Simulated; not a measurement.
Mg-25 fingerprints of the forms of MgIn2S4

Computed with an electronic-structure code: DFT, PBE, plane waves and PAW, scalar-relativistic, 420 eV cutoff. Q(Mg-25) = 199.4 mb, I = 5/2. The cells come from the COD and the Materials Project (computed, not necessarily observed phases), with the atoms as given or relaxed (PBE, cell held). Calculated pressures reach 4 GPa in size in them. Spin–orbit coupling is left out.

**Question.** Rank the structures by their largest Mg-25 |C_Q|, smallest first.
A.
MgIn2S4
Space group I-42d (No. 122); a = 8.9420, c = 8.6396 Å.

```csv
site,Wyckoff,site symmetry,x,y,z
Mg,4a,-4..,0.0000,0.5000,0.2500
In,8d,.2.,0.2500,0.6157,0.8750
S,16e,1,0.7434,0.9994,0.1126
```
B.
MgIn2S4
Space group Fd-3m:1 (No. 227); a = 10.6870 Å.

```csv
site,Wyckoff,site symmetry,x,y,z
Mg,8b,-43m,0.0000,0.0000,0.5000
In,16c,.-3m,0.6250,0.6250,0.1250
S,32e,.3m,0.3812,0.3812,0.8812
```

**Answer.** B (0 MHz), A (8.90 MHz).

Run times: of two timed runs behind this (inputs of 14 atoms), the shorter took 34 s of wall time and the longer 43 s, on one thread of Intel Xeon 6975P-C (Granite Rapids) or Intel Xeon Platinum 8375C (Ice Lake). The hosts were shared, and the program was a development build.
